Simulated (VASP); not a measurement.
Write the native input for VASP 6.6.1 that does the following.

```yaml
Task: single point
Functional: revPBE
Potentials_or_basis: VASP PAW PBE potentials, release 64 (Hf_pv, B)
Cutoff: 520 eV
k_mesh: 5 × 5 × 5
Occupations: methfessel-paxton, width 0.1 eV
Spin: no spin polarisation
Dipole_correction: no
Further_INCAR_settings: ALGO = Fast; EDIFF = 1e-06; NBANDS = 14
```

The structure of HfB lies in POSCAR:

```
HfB
1.0
    0.0000000000      2.3100000000      2.3100000000
    2.3100000000      0.0000000000      2.3100000000
    2.3100000000      2.3100000000      0.0000000000
Hf B
1 1
Direct
    0.5000000000      0.5000000000      0.5000000000
    0.0000000000      0.0000000000      0.0000000000
```

These files were run (other wordings do the same):

INCAR

```
SYSTEM = HfB
PREC = Accurate ; ENCUT = 520
EDIFF = 1E-6 ; ISMEAR = 1
SIGMA = 0.1 ; LREAL = .False.
LASPH = .True. ; NELM = 80
ALGO = Fast ; ISIF = 2
LWAVE = .False. ; LCHARG = .True.
GGA = RE ; LELF = .True.
LVHAR = .True. ; NBANDS = 14
```

KPOINTS

```
regular mesh
0
Gamma
  5 5 5
  0 0 0
```

Potentials or basis: VASP PAW PBE potentials, release 64 (Hf_pv, B).

The run is started by

```sh
$ cat potpaw_PBE.64/Hf_pv/POTCAR potpaw_PBE.64/B/POTCAR > POTCAR
$ mpirun -np 1 vasp_std > vasp.out
```

Results of the run:

| Item | Value |
| --- | --- |
| Pressure | 34.4 GPa |
| Band gap on the k mesh | none (metal or under the smearing width) |

Caveat: the k mesh is coarse (spacing up to 0.47 Å⁻¹), so the values aren't converged; the pressure on the cell as given is tens of GPa; the PAW data sets were made with another functional, which shifts forces and pressure a little.

Wall time 3.7 s on 1 thread of Intel(R) Xeon(R) Platinum 8488C (Sapphire Rapids), on a shared host, peak memory 0.13 GiB.
